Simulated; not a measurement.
## FeS (P4/nmm): electronic heat capacity and spin susceptibility from the density of states

The calculation used DFT PBE+D3(BJ), scalar-relativistic, plane waves, PAW.

Cutoff 420 eV; k points 12×12×10 on the computed 4-atom cell (Γ-centred); Gaussian smearing, width 0.10 eV; no spin polarisation.

Relaxed cell: P4/nmm, a = 3.566 Å, b = 3.566 Å, c = 4.868 Å, α = 90.00°, β = 90.00°, γ = 90.00°, 4 atoms in the primitive cell. This form isn't the usual stable structure of the compound, though it has been observed.

The density of states at the Fermi level is 1.755 states/eV in the cell of 4 atoms (2 formula units; both spins, tetrahedra on a 18×18×15 mesh).

Q: What Sommerfeld coefficient and Pauli susceptibility does this give?

A: Per formula unit N(E_F) = 0.878 states/eV. γ = (π²/3) k_B² N(E_F) N_A = 2.357 mJ/(mol K²) per state/eV, so γ = 2.1 mJ/(mol K²), a mole of formula units. χ_P = μ_B² N(E_F) N_A = 3.23×10⁻⁵ emu/mol per state/eV gives 2.8×10⁻⁵ emu/mol. This is the bare band result: a measured γ of the same phase is as a rule larger by a factor 1 + λ from phonons and spin fluctuations, the spin part of χ is larger by the Stoner factor, and a measured χ also holds orbital and core terms. N(E_F) at one energy is sensitive to the mesh where the density of states has sharp peaks.

A ferromagnetic start lost its moments in a first run, so spin was left out; other magnetic orders weren't tried.

Cost: 1 run of about 1.1 core-minutes, on Intel Xeon 6975P-C (Granite Rapids) (shared hosts).